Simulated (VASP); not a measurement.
# SbPt (P6_3/mmc) in VASP: reference runs, part 2 of 2

VASP 6.6.1. The steps go on from the part before.

### Step 6. Equation of state, PBE, 19.70 Å³/atom (volume scaled by 0.98)

File INCAR:

```
SYSTEM = SbPt
PREC = Accurate ; ENCUT = 520
EDIFF = 1E-7 ; ISMEAR = -1
SIGMA = 0.05 ; LREAL = .False.
LASPH = .True. ; NELM = 100
ALGO = Normal ; ISIF = 2
LWAVE = .False. ; LCHARG = .False.
GGA = PE ; NBANDS = 23
```

File KPOINTS:

```
Automatic mesh
0
Gamma
  8 8 5
  0 0 0
```

File POSCAR:

```
SbPt
1.0
    4.0923481601      0.0000000000      0.0000000000
   -2.0461740801      3.5440774678      0.0000000000
    0.0000000000      0.0000000000      5.4332874844
Pt Sb
2 2
Direct
    0.0000000000      0.0000000000      0.5000000000
    0.0000000000      0.0000000000      0.0000000000
    0.6666666667      0.3333333333      0.7500000000
    0.3333333333      0.6666666667      0.2500000000
```

Potentials or basis: VASP PAW PBE potentials, release 64 (Pt, Sb).

The run is started by

```
$ cat potpaw_PBE.64/Pt/POTCAR potpaw_PBE.64/Sb/POTCAR > POTCAR
$ mpirun -np 1 vasp_std > vasp.out
```

It took 82 s on 1 thread of AMD EPYC 7R43 (Zen 3), shared host; peak memory 0.17 GiB.

The run converged. Its results:

| Item | Value |
| --- | --- |
| Free energy | -21.8655 eV |
| Pressure | 12.7 GPa |
| Band gap on the k mesh | none (metal or under the smearing width) |

### Step 7. Equation of state, PBE, 20.50 Å³/atom (volume scaled by 1.02)

File INCAR:

```
PREC     = Accurate       # precision mode
ENCUT    = 520            # plane-wave cutoff, eV
EDIFF    = 1E-7           # SCF threshold, eV
ISMEAR   = -1             # smearing method
SIGMA    = 0.05           # smearing width, eV
LREAL    = F              # projectors in reciprocal space
LASPH    = T              # aspherical terms in the spheres
NELM     = 80             # most SCF steps
ALGO     = Normal         # electronic algorithm
ISIF     = 2              # what is computed and relaxed
LWAVE    = F              # write WAVECAR
LCHARG   = F              # write CHGCAR
GGA      = PE             # functional
NBANDS   = 23             # bands
```

File KPOINTS:

```
regular mesh
0
Gamma
  8 8 5
```

File POSCAR:

```
SbPt
1.0
    4.1472855634      0.0000000000      0.0000000000
   -2.0736427817      3.5916546547      0.0000000000
    0.0000000000      0.0000000000      5.5062262213
Pt Sb
2 2
Direct
    0.0000000000      0.0000000000      0.5000000000
    0.0000000000      0.0000000000      0.0000000000
    0.6666666667      0.3333333333      0.7500000000
    0.3333333333      0.6666666667      0.2500000000
```

Potentials or basis: VASP PAW PBE potentials, release 64 (Pt, Sb).

The run is started by

```
$ cat potpaw_PBE.64/Pt/POTCAR potpaw_PBE.64/Sb/POTCAR > POTCAR
$ mpirun -np 1 vasp_std > vasp.out
```

OUTCAR:

```text
PREC = Accurate
   ENCUT = 520
   EDIFF = 1E-7
   ISMEAR = -1
   LREAL = F
   LASPH = T
   NELM = 80
   ISIF = 2
   GGA = PE

 ion  position               nearest neighbor table
   1  0.000  0.000  0.500-   2 2.75   2 2.75   4 2.76   3 2.76   3 2.76   4 2.76   3 2.76   4 2.76

   2  0.000  0.000  0.000-   1 2.75   1 2.75   4 2.76   3 2.76   3 2.76   4 2.76   3 2.76   4 2.76

   3  0.667  0.333  0.750-   1 2.76   2 2.76   1 2.76   2 2.76   1 2.76   2 2.76   4 3.65   4 3.65
                             4 3.65   4 3.65   4 3.65   4 3.65
[... 991 lines left out ...]
  -------------------------------------------------------------------------------------
  Total        3.1421319      3.1421319      3.0521327     -0.0000000      0.0000000      0.0000000
  in kB       61.3793715     61.3793715     59.6212994     -0.0000000      0.0000000      0.0000000
  external PRESSURE =      60.7933475 kB  Pullay stress =       0.0000000 kB

 VOLUME and BASIS-vectors are now :
 -----------------------------------------------------------------------------
  energy-cutoff  :      520.00
  volume of cell :       82.02
      direct lattice vectors                 reciprocal lattice vectors
     4.147285563  0.000000000  0.000000000     0.241121568  0.139211602  0.000000000
    -2.073642782  3.591654655  0.000000000     0.000000000  0.278423205  0.000000000
     0.000000000  0.000000000  5.506226221     0.000000000  0.000000000  0.181612589

 POSITION                                       TOTAL-FORCE (eV/Angst)
 -----------------------------------------------------------------------------------
      0.00000      0.00000      2.75311        -0.000000      0.000000      0.000000
      0.00000      0.00000      0.00000        -0.000000      0.000000      0.000000
      2.07364      1.19722      4.12967         0.000000      0.000000      0.000000
     -0.00000      2.39444      1.37656        -0.000000     -0.000000     -0.000000
 -----------------------------------------------------------------------------------
    total drift:                                0.000000     -0.000000      0.000000

  FREE ENERGIE OF THE ION-ELECTRON SYSTEM (eV)
  ---------------------------------------------------
  free  energy   TOTEN  =       -22.0519326556 eV

  energy  without entropy=      -22.0282875199  energy(sigma->0) =      -22.04011009
```

stdout:

```text
POSCAR found type information on POSCAR PtSb
 POSCAR found :  2 types and       4 ions
 scaLAPACK will be used
 LDA part: xc-table for (Slater+PW92), standard interpolation
 POSCAR, INCAR and KPOINTS ok, starting setup
 FFT: planning ... GRIDC
 FFT: planning ... GRID_SOFT
 FFT: planning ... GRID
 WAVECAR not read
 entering main loop
```

It took 71 s on 1 thread of AMD EPYC 7R43 (Zen 3), shared host; peak memory 0.18 GiB.

What came out:

* Free energy: -22.0519 eV
* Pressure: 6.1 GPa
* Band gap on the k mesh: none (metal or under the smearing width)

### Step 8. Equation of state, PBE, 20.91 Å³/atom (volume scaled by 1.04)

File INCAR:

```
SYSTEM = SbPt
PREC = Accurate ; ENCUT = 520
EDIFF = 1E-7 ; ISMEAR = -1
SIGMA = 0.05 ; LREAL = .False.
LASPH = .True. ; NELM = 100
ALGO = Normal ; ISIF = 2
LWAVE = .False. ; LCHARG = .False.
GGA = PE ; NBANDS = 23
```

File KPOINTS:

```
regular mesh
0
Gamma
  8 8 5
  0 0 0
```

File POSCAR:

```
SbPt
1.0
    4.1742167437      0.0000000000      0.0000000000
   -2.0871083719      3.6149777410      0.0000000000
    0.0000000000      0.0000000000      5.5419819389
Pt Sb
2 2
Direct
    0.0000000000      0.0000000000      0.5000000000
    0.0000000000      0.0000000000      0.0000000000
    0.6666666667      0.3333333333      0.7500000000
    0.3333333333      0.6666666667      0.2500000000
```

The run is started by

```
$ cat potpaw_PBE.64/Pt/POTCAR potpaw_PBE.64/Sb/POTCAR > POTCAR
$ mpirun -np 1 vasp_std > vasp.out
```

It took 74 s on 1 thread of AMD EPYC 7R43 (Zen 3), shared host; peak memory 0.18 GiB.

It converged, with:

```
Free energy            : -22.0992 eV
Pressure               : 3.3 GPa
Band gap on the k mesh : none (metal or under the smearing width)
```

### Step 9. Equation of state, PBE, 21.31 Å³/atom (volume scaled by 1.06)

File INCAR:

```
SYSTEM = SbPt
PREC     = Accurate       ! precision mode
ENCUT    = 520            ! plane-wave cutoff, eV
EDIFF    = 1E-7           ! SCF threshold, eV
ISMEAR   = -1             ! smearing method
SIGMA    = 0.05           ! smearing width, eV
LREAL    = .False.        ! projectors in reciprocal space
LASPH    = .True.         ! aspherical terms in the spheres
NELM     = 60             ! most SCF steps
ALGO     = Normal         ! electronic algorithm
ISIF     = 2              ! what is computed and relaxed
LWAVE    = .False.        ! write WAVECAR
LCHARG   = .False.        ! write CHGCAR
GGA      = PE             ! functional
NBANDS   = 23             ! bands
```

KPOINTS is that of step 8.

File POSCAR:

```
SbPt
1.0
    4.2008048284      0.0000000000      0.0000000000
   -2.1004024142      3.6380036977      0.0000000000
    0.0000000000      0.0000000000      5.5772821386
Pt Sb
2 2
Direct
    0.0000000000      0.0000000000      0.5000000000
    0.0000000000      0.0000000000      0.0000000000
    0.6666666667      0.3333333333      0.7500000000
    0.3333333333      0.6666666667      0.2500000000
```

Potentials or basis: VASP PAW PBE potentials, release 64 (Pt, Sb).

The run is started by

```
$ cat potpaw_PBE.64/Pt/POTCAR potpaw_PBE.64/Sb/POTCAR > POTCAR
$ mpirun -np 1 vasp_std > vasp.out
```

Wall time 96 s (1 thread of AMD EPYC 7R43 (Zen 3), shared host); peak memory 0.18 GiB.

The run converged. Its results:

```yaml
Free_energy: -22.1199 eV
Pressure: 0.8 GPa
Band_gap_on_the_k_mesh: none (metal or under the smearing width)
```

### Step 10. Equation of state, PBE

This step only gathers the single runs of the series.

Results:

```
Equilibrium volume                        : 21.46 Å³/atom (rough: see the caveat)
Bulk modulus at fixed shape and positions : 119 GPa (rough)
```

Energy against volume, from the lowest point:
| volume (Å³/atom) | energy (meV/atom) |
| --- | --- |
| 18.896 | 147.66 |
| 19.299 | 100.35 |
| 19.701 | 63.60 |
| 20.103 | 36.17 |
| 20.505 | 16.99 |
| 20.907 | 5.17 |
| 21.309 | 0.00 |

Caveat: the minimum lies near or beyond the end of the volumes run; the cell was scaled at fixed shape and fractional positions, which overstates the stiffness of a crystal with free parameters, most of all of layers and chains.

### Step 11. The runs side by side

| task | cell | gap on the mesh (eV) | pressure (GPa) |
| --- | --- | --- | --- |
| single point | as given | none | 9.2 |
| single point | atoms moved at random, drawn with an rms of 0.05 Å | none | 9.3 |
| equation of state | as given | - | - |

Alike in all rows: level PBE; potentials or basis VASP PAW PBE potentials, release 64 (Pt, Sb); no spin polarisation; k mesh 8 × 8 × 5; cutoff (eV) 520; smearing fermi-dirac 0.05 eV.

Caveats: the minimum lies near or beyond the end of the volumes run (some runs); the cell was scaled at fixed shape and fractional positions, which overstates the stiffness of a crystal with free parameters, most of all of layers and chains (some runs).

Absolute energies hang on the potentials; compare differences alone.
